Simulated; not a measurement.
BeNi (Pm-3m); volume scaled by 1.25.

```
CELL_PARAMETERS angstrom
2.78676 0.00000 0.00000
0.00000 2.78676 0.00000
0.00000 0.00000 2.78676
ATOMIC_POSITIONS crystal
Be 0.00000 0.00000 0.00000
Ni 0.50000 0.50000 0.50000
```

The reference geometry is a structure from the Materials Project; nothing is relaxed.

Functional, mesh and filling: PBE, 13×13×13 k mesh, Fermi–Dirac smearing of 0.03 eV. LAPW is all-electron LAPW. Site moments are integrated in spheres about the atoms. Start moments (μB): Ni2 1.5.

The self-consistent cycle went as follows.

```csv
iteration,Harris–Foulkes energy less the last (meV),density residual (eV),M (μB),∫|m| (μB)
1,195.778,1.1e-01,0.3616,0.5652
2,69.065,1.1e-02,0.4012,0.6183
3,103.421,1.1e-02,0.3087,0.4935
4,67.980,7.1e-04,0.2874,0.4546
5,44.856,7.6e-05,0.2531,0.4034
6,29.463,3.1e-06,0.2293,0.3659
7,19.327,1.2e-05,0.2101,0.3328
8,12.912,1.1e-06,0.1971,0.3061
9,8.759,3.1e-07,0.1873,0.2837
10,0.797,8.0e-05,0.1546,0.1985
11,-1.774,1.2e-03,0.1434,0.1711
12,0.221,5.6e-08,0.1421,0.1675
13,0.005,1.8e-07,0.1330,0.1471
14,0.001,1.5e-10,0.1321,0.1461
15,0.000,9.4e-10,0.1315,0.1455
16,0.000,9.9e-12,0.1314,0.1453
17,0.000,6.7e-15,0.1314,0.1453
```

Site moments (μB): Be1 0.00, Ni2 0.14. Cell moment 0.13 μB.

The runs typed with the search for lower states off end where their start leads. The magnetic state is the one that this cell and start allow. It needn't be the compound's measured order, which may need a larger cell or be absent.

The run behind this (2 atoms in its input) took 29 s of wall time on one thread of Arm Neoverse V1, with a peak memory of 0.4 GiB. The command was `dft run input.yaml --threads 1 --pin off --max-ram 3072MiB --backend cpu --events-out ev --progress --plain --runs-dir out`. The host was shared, and the program was a development build.
